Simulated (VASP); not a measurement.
Input of a VASP 6.6.1 run:

INCAR

```
SYSTEM = BaFeO3
PREC = Accurate ; ENCUT = 520
EDIFF = 1E-8 ; ISMEAR = 0
SIGMA = 0.02 ; LREAL = .False.
LASPH = .True. ; NELM = 100
ALGO = Normal ; ISIF = 2
LWAVE = .False. ; LCHARG = .False.
ISPIN = 2 ; MAGMOM = 0 3 0 0 0
LORBIT = 11 ; LMAXMIX = 4
GGA = PS ; LEFG = .True.
```

Contents of KPOINTS:

```
regular mesh
0
Gamma
  7 7 7
  0 0 0
```

Contents of POSCAR:

```
BaFeO3
1.0
    4.0200000000      0.0000000000      0.0000000000
    0.0000000000      4.0200000000      0.0000000000
    0.0000000000      0.0000000000      4.0200000000
Ba Fe O
1 1 3
Direct
    0.0000000000      0.0000000000      0.0000000000
    0.5000000000      0.5000000000      0.5000000000
    0.5000000000      0.0000000000      0.5000000000
    0.0000000000      0.5000000000      0.5000000000
    0.5000000000      0.5000000000      0.0000000000
```

Potentials or basis: VASP PAW PBE potentials, release 64 (Ba_sv, Fe, O).

The run is started by

```sh
$ cat potpaw_PBE.64/Ba_sv/POTCAR potpaw_PBE.64/Fe/POTCAR potpaw_PBE.64/O/POTCAR > POTCAR
$ mpirun -np 1 vasp_std > vasp.out
```

Q: What does it give for the band gap on the k mesh?

A: None (metal or under the smearing width).

Q: What does it give for the site moments?

A: Ba +0.02; Fe +3.13; O +0.18 μB.

Q: Predict the pressure.

A: -10.5 GPa.

Q: Estimate the net moment.

A: 3.87 μB per cell.

Electric field gradients, principal values (V/Å²):
```csv
atom,Vxx,Vyy,Vzz
1 Ba,0.000,0.000,0.000
2 Fe,0.000,0.000,0.000
3 O,-59.532,-59.532,119.063
4 O,-59.532,-59.532,119.063
5 O,-59.532,-59.532,119.063
```

Caveat: the PAW data sets were made with another functional, which shifts forces and pressure a little; a cell with one magnetic atom can't hold antiferromagnetic order, which such compounds often take; semilocal functionals often make such compounds metallic where correlation or magnetic order opens a gap, which also shifts bond lengths. With open d or f shells a metallic result of PBEsol can be an artefact of self-interaction; +U or a hybrid may open a gap.

Timing: the VASP run behind this (5 atoms in its input) took 90 s of wall time on one MPI rank of Intel Xeon Platinum 8559C (Emerald Rapids). The host was shared with other jobs.
